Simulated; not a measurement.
Runs of the program on Ta. Symmetry: Im-3m, No. 229, cubic system. Conventional cell: a = 3.303 Å, b = 3.303 Å, c = 3.303 Å, α = 90.00°, β = 90.00°, γ = 90.00°. Ta (site symmetry m-3m) has 8 Ta at 2.86 Å as nearest neighbours.

```tsv
task	level	potentials or basis	cell	k mesh	cutoff (eV)	smearing	points for each segment of the path	mesh quality	gap on the mesh (eV)	pressure (GPa)	V0 of scaled cells (Å³/atom)	B0 (GPa)
equation of state	PBE	JTH PAW	as given	11 × 11 × 11	1290	fermi-dirac 0.05 eV	-	not flagged	-	-	18.24	195
band structure	LDA	built-in PAW	as given	11 × 11 × 11	420	fermi-dirac 0.05 eV	14	not flagged	none	(b)	-	-
density of states	PBE0+D3(BJ)	built-in PAW	as given	6 × 6 × 6	420	methfessel-paxton 0.2 eV	-	coarse	none	-	-	-
equation of state	PBE	NC	as given	11 × 11 × 11	1000	fermi-dirac 0.05 eV	-	not flagged	-	-	18.24	193
band structure	PBE	built-in PAW	as given	11 × 11 × 11	420	fermi-dirac 0.05 eV	14	not flagged	none	(a)	-	-
relaxation of cell and atoms	RPBE+D3(BJ)	built-in PAW	relaxed	11 × 11 × 11	420	fermi-dirac 0.05 eV	-	not flagged	none	0.0	-	-
single point	PBE	built-in PAW	as given	11 × 11 × 11	420	gaussian 0.012 eV	-	not flagged	none	2.1	-	-
single point	B3LYP	built-in PAW	as given	6 × 6 × 6	420	fermi-dirac 0.05 eV	-	coarse	none	-	-	-
```

Alike in all rows: no spin polarisation.

**Question.** Fill in the values left out.

**Answer.** (a) 2.6; (b) -9.4.

Caveats: some runs use coarse meshes; the PAW data sets come from PBE, with cores solved anew for the run's functional, which leaves a small shift of forces and pressure (some runs); pairwise dispersion overbinds metals, which lowers pressure and volume (some runs); the potentials were made for another functional, which shifts forces and pressure (some runs); the density of states is complete only up to the lowest level of the last band computed (some runs); the volume moved by over 15 % (some runs); the plane-wave basis is chosen anew once the cell has moved, so the energies of steps on either side of that aren't comparable (some runs); the volume moved by -16 % from the deposited cell, more than functionals usually miss (some runs).

A k mesh can miss the band edges, and the runs leave out spin-orbit coupling on Ta.

A gap of «none» marks a metal or a gap under the smearing width.

Not every run made on this cell is shown here.

Run times: 8 timed runs behind this took 0.72 to 10 s of wall time each (median 6.5 s), on 2 threads of Arm Neoverse V2 or Intel Xeon at 2.7 GHz. Among them: PBE single point, 0.72 s; PBE band structure, 0.76 s; LDA band structure, 1.5 s; RPBE+D3(BJ) cell relaxation, 3.9 s; B3LYP single point, 9.1 s; PBE equation of state (2 runs), 9.2 to 10 s each. Each time covers all that its run computed. The hosts were shared, so the times are rough. The program was a development build.
